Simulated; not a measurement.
Runs of the program on CuO (Tenorite). It takes space group C2/c (No. 15, monoclinic). Conventional cell: a = 4.684 Å, b = 3.423 Å, c = 5.129 Å, α = 90.00°, β = 99.54°, γ = 90.00°. Cu (site symmetry -1) has 4 O at 1.95 to 1.96 Å as nearest neighbours. O (site symmetry 2) is surrounded by 4 Cu at 1.95 to 1.96 Å.

```csv
task,level,potentials or basis,cutoff (eV),basis error allowed,pressure (GPa),largest force (eV/Å)
band structure,PBEsol,all-electron PAW datasets made for the crystal,480,-,-2.7,0.36
band structure,PBEsol,"all-electron LAPW, inner shells corrected to Dirac's equation",406,0.002 eV/atom,-2.7,0.36
single point,PBEsol,"all-electron LAPW, scalar-relativistic",439,0.001 eV/atom,-2.7,0.36
band structure,PBE,"all-electron LAPW, scalar-relativistic",406,0.002 eV/atom,(a),0.26
```

Alike in all rows: no spin polarisation; cell as given; k mesh 10 × 10 × 5; smearing fermi-dirac 0.05 eV.

**Question.** Estimate the missing entries.

**Answer.** (a) 5.7.

Caveats: the run has no spin polarisation.

Not every run made on this cell is shown here.

Timing: 4 timed runs behind this (inputs of 4 atoms) took 24 to 46 s of wall time each, on 2 threads of AMD EPYC 7R13 (Zen 3) or Arm Neoverse V2. The hosts were shared, so the times are rough. The program was a development build.
